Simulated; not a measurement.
Sr$_{2}$BBrN$_{2}$: do energies and stresses tell the same story?

Computed with DFT r2SCAN, scalar-relativistic, plane waves, PAW.

Settings: cutoff 500 eV, Γ-centred mesh 6×6×6 on the computed 6-atom cell, Gaussian smearing of 0.02 eV; no spin polarisation.

Relaxed cell: R-3m, a = 4.121 Å, b = 4.121 Å, c = 26.589 Å, α = 90.00°, β = 90.00°, γ = 120.00°, 6 atoms in the primitive cell. Whether it is the stable form of this composition wasn't checked.

Energies at zero smearing and pressures from the stress tensor, at volumes with shape and atoms relaxed:
| V (Å³/atom) | E − E(first) (meV/atom) | P (GPa) |
| --- | --- | --- |
| 20.426 | 0.00 | 3.50 |
| 21.078 | -10.26 | 1.60 |
| 21.730 | -13.42 | 0.00 |
| 22.382 | -10.60 | -1.35 |
| 23.033 | -2.75 | -2.48 |

Check P = −dE/dV between neighbouring volumes, and get the bulk modulus from the pressures alone.

With 1 eV/Å³ = 160.2 GPa:
```
middle V (Å³/atom)  −ΔE/ΔV (GPa) mean P (GPa)
            20.752         2.522         2.549
            21.404         0.776         0.799
            22.056        -0.693        -0.673
            22.708        -1.929        -1.912
```

The two differ by 0.03 GPa at most. The mean of two end pressures misses the average over a step by about ΔV² P″/12, up to 0.03 GPa here; with that taken off 0.00 GPa remains. Around V = 21.730 Å³/atom, the two neighbours give B = −V ΔP/ΔV = 21.730 × 2.94 / 1.304 = 49.1 GPa, against B0 = 48.8 GPa from the Birch–Murnaghan fit of the energies.

Cost: 6 runs of about 20 core-minutes in all, on AMD EPYC (Zen 3) (shared hosts).